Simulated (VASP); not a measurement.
# LiBr: forms and broadenings of the independent-particle spectrum

LiBr, Fm-3m (no. 225), 2 atoms in the cell. PBE, independent-particle dielectric function; PAW potentials Br, Li_sv (PBE set).

## Input

INCAR.step1:
```
PREC     = Accurate       # precision mode
ENCUT    = 580            # plane-wave cutoff, eV
ISMEAR   = 0              # smearing method
SIGMA    = 0.02           # smearing width, eV
EDIFF    = 1E-8           # SCF threshold, eV
LASPH    = True           # aspherical terms in the spheres
KPAR     = 4            
LWAVE    = False          # write WAVECAR
LCHARG   = False          # write CHGCAR
LEPSILON = True           # dielectric tensor by DFPT
```

INCAR.step2, as INCAR.step1 but for:
```
- LWAVE = False
- LEPSILON = True
+ LWAVE = True
+ NBANDS = 37
```

INCAR.step3, as INCAR.step2 but for:
```
- EDIFF = 1E-8
- LWAVE = True
+ EDIFF = 1E-7
+ LWAVE = False
+ LOPTICS = True
+ NEDOS = 2000
+ CSHIFT = 0.1
+ ALGO = None
+ NELM = 1
+ ISTART = 1
```

INCAR.step4, as INCAR.step3 but for:
```
+ LNABLA = True
```

INCAR.step5, as INCAR.step4 but for:
```
- LNABLA = True
+ LPEAD = True
+ IPEAD = 3
```

INCAR.step6, as INCAR.step5 but for:
```
- IPEAD = 3
+ IPEAD = 2
```

INCAR.step7 changes the same tag again: IPEAD = 4.

INCAR.step8, as INCAR.step7 but for:
```
- CSHIFT = 0.1
- LPEAD = True
- IPEAD = 4
+ CSHIFT = 0.05
```

INCAR.step9, as INCAR.step8 but for:
```
- CSHIFT = 0.05
+ CSHIFT = 0.3
```

INCAR.step10 changes the same tag again: CSHIFT = 0.03.

INCAR.step11, as INCAR.step10 but for:
```
- ISMEAR = 0
- CSHIFT = 0.03
+ ISMEAR = -5
+ CSHIFT = 0.1
```

INCAR.step12, as INCAR.step11 but for:
```
- ISMEAR = -5
- SIGMA = 0.02
+ ISMEAR = 0
+ SIGMA = 0.2
```

INCAR.step13, as INCAR.step12 but for:
```
- SIGMA = 0.2
+ SIGMA = 0.02
+ OMEGAMAX = 12
```

INCAR.step14, as INCAR.step13 but for:
```
- OMEGAMAX = 12
+ OMEGAMAX = 60
```

KPOINTS:
```
k-points
0
Gamma
  12 12 12
```

POSCAR:
```
LiBr
1.0
    0.0000000000      2.7506500000      2.7506500000
    2.7506500000      0.0000000000      2.7506500000
    2.7506500000      2.7506500000      0.0000000000
Br Li
1 1
Direct
    0.5000000000      0.5000000000      0.5000000000
    0.0000000000      0.0000000000      0.0000000000
```

Commands (each step's output is kept before the next begins):
```
cat potpaw_PBE.64/Br/POTCAR potpaw_PBE.64/Li_sv/POTCAR > POTCAR
cp INCAR.step1 INCAR
mpirun -np 4 vasp_std > vasp.out
rm WAVECAR CHG
cp INCAR.step2 INCAR
mpirun -np 4 vasp_std > vasp.out
cp INCAR.step3 INCAR
mpirun -np 4 vasp_std > vasp.out
cp INCAR.step4 INCAR
mpirun -np 4 vasp_std > vasp.out
cp INCAR.step5 INCAR
mpirun -np 4 vasp_std > vasp.out
cp INCAR.step6 INCAR
mpirun -np 4 vasp_std > vasp.out
cp INCAR.step7 INCAR
mpirun -np 4 vasp_std > vasp.out
cp INCAR.step8 INCAR
mpirun -np 4 vasp_std > vasp.out
cp INCAR.step9 INCAR
mpirun -np 4 vasp_std > vasp.out
cp INCAR.step10 INCAR
mpirun -np 4 vasp_std > vasp.out
cp INCAR.step11 INCAR
mpirun -np 4 vasp_std > vasp.out
cp INCAR.step12 INCAR
mpirun -np 4 vasp_std > vasp.out
cp INCAR.step13 INCAR
mpirun -np 4 vasp_std > vasp.out
cp INCAR.step14 INCAR
mpirun -np 4 vasp_std > vasp.out
```

## Result

- Direct gap on the mesh (eV): 4.95
- Gap on the mesh (eV): 4.94
- Bands: 37

One ground state, settings moved in the last step alone:

| Settings | ε at zero frequency | Mean energy of the absorption, weighted by Im ε (eV) | Time (s) |
|---|---|---|---|
| longitudinal form, CSHIFT 0.1 | 3.73 | 8.54 | 4 |
| transversal form (LNABLA) | 3.76 | 8.55 | 4 |
| finite differences (LPEAD), order 3 | 3.73 | 8.54 | 8 |
| finite differences (LPEAD), order 2 | 3.73 | 8.54 | 7 |
| finite differences (LPEAD), order 4 | 3.73 | 8.54 | 10 |
| CSHIFT 0.3 | 3.72 | 8.47 | 6 |
| tetrahedron method | 3.71 | 8.58 | 6 |
| SIGMA 0.2 | 3.73 | 8.54 | 8 |
| OMEGAMAX 12, which cuts the spectrum short | 3.44 | 8.52 | 5 |
| OMEGAMAX 60 | 3.72 | 8.54 | 5 |

The mean energy covers the spectrum up to 12 eV.

On the same mesh, density-functional perturbation theory with local fields gives ε = 3.43.

VASP 6.6.1 took 312 s on 4 cores (Intel Xeon Platinum 8259CL @ 2.50GHz (Skylake/Cascade Lake)), a shared host.
